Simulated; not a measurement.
CaF2 under changes of volume

One of the cells (14.167 Å³/atom); the others are scaled copies at fixed shape and fractional positions:

```xyz
3
Lattice="3.7496 0.0000 0.0000 0.0000 3.7496 0.0000 0.0000 0.0000 3.0229" Properties=species:S:1:pos:R:3 pbc="T T T"
Ca    0.0000    0.0000    1.5114
F     1.8748    0.0000    0.0000
F     0.0000    1.8748    0.0000
```

The cell comes from a database or a generator and needn't be the stable form of this composition.

```yaml
Program: an electronic-structure code
Functional: PBEsol
Potentials_or_basis: built-in PAW
Cutoff: "420 eV (not typed: the program's choice for these potentials)"
k_mesh: 7 × 7 × 9
Occupations: fermi-dirac, width 0.05 eV
Spin: no spin polarisation
```

| volume (Å³/atom) | energy over the lowest point (meV/atom) | pressure (GPa) |
| --- | --- | --- |
| 13.317 | 0.00 | 0.8 |
| 13.600 | 0.08 | -0.9 |
| 13.883 | 3.13 | -2.5 |
| 14.167 | 8.83 | -3.9 |
| 14.450 | 16.78 | -5.1 |
| 14.733 | 26.85 | -6.2 |
| 15.017 | ? | ? |

Question: What does the run at 15.017 Å³/atom give?

Answer: Energy over the lowest point 38.71 meV/atom; pressure -7.2 GPa.

Worked out: A Birch-Murnaghan fit of order 3 (a polynomial in V^(-2/3)) to the other rows has its minimum at 13.45 Å³/atom with B0 = V·E''(V) = 85 GPa and B' = 4.7 at fixed shape and positions, which overstates the stiffness. It gives 38.76 meV/atom at 15.017 Å³/atom, against the run's 38.71, and -dE/dV = -7.2 GPa, against -7.2.

Energies are extrapolated to zero smearing.

Caveats: the PAW data sets come from PBE, with cores solved anew for the run's functional, which leaves a small shift of forces and pressure.

Cost: 7 timed runs behind this (PBEsol single point; inputs of 3 atoms) needed 1.8 to 2.7 s of wall time each (median 2 s), on one thread of Intel Xeon at 2.3 GHz. Launch command: `dft run input.yaml --threads 1 --pin off --max-ram 3584MiB --backend cpu --events-out ev --progress --plain --runs-dir out`. The hosts were shared, and the program was a development build.
